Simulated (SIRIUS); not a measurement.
# Te2Pd (Merenskyite) under changes of volume

One of the cells (24.111 Å³/atom); the others are scaled copies at fixed shape and fractional positions:

```xyz
3
Lattice="4.0365 0.0000 0.0000 -2.0183 3.4957 0.0000 0.0000 0.0000 5.1262" Properties=species:S:1:pos:R:3 pbc="T T T"
Te    2.0183    1.1652    3.8446
Te    0.0000    2.3305    1.2815
Pd    0.0000    0.0000    0.0000
```

* Program: SIRIUS 7.12.0
* Functional: PBEsol
* Potentials or basis: PseudoDojo 0.4.1 PBEsol standard (scalar relativistic)
* Cutoff: 1127 eV
* Density cutoff: 4507 eV
* k mesh: 8 × 8 × 5
* Occupations: fermi-dirac, width 0.05 eV
* Spin: no spin polarisation

```tsv
volume (Å³/atom)	energy over the lowest point (meV/atom)	pressure (GPa)	largest force (eV/Å)
22.664	63.86	10.4	1.459
23.147	36.72	7.6	1.209
23.629	?	?	?
24.111	5.61	2.9	0.771
24.593	0.00	0.9	0.580
25.075	0.07	-0.9	0.405
25.558	5.19	-2.5	0.246
```

Q: What does the run at 23.629 Å³/atom give?

A: Energy over the lowest point 17.59 meV/atom; pressure 5.1 GPa; largest force 0.980 eV/Å.

Worked out: A Birch-Murnaghan fit of order 3 (a polynomial in V^(-2/3)) to the other rows has its minimum at 24.83 Å³/atom with B0 = V·E''(V) = 92 GPa and B' = 4.8 at fixed shape and positions, which overstates the stiffness. It gives 17.60 meV/atom at 23.629 Å³/atom, against the run's 17.59, and -dE/dV = 5.1 GPa, against 5.1.

Energies are extrapolated to zero smearing.

Caveats: this set's palladium file may shift the pressure by some GPa; the cell's inner coordinates are idealised or old, which leaves forces on the atoms.

Cost: 7 timed runs behind this (PBEsol single point; inputs of 3 atoms) took 53 to 64 s of wall time each (median 57 s), on 4 threads of Intel Xeon Platinum 8375C (Ice Lake). The hosts were shared with other jobs.
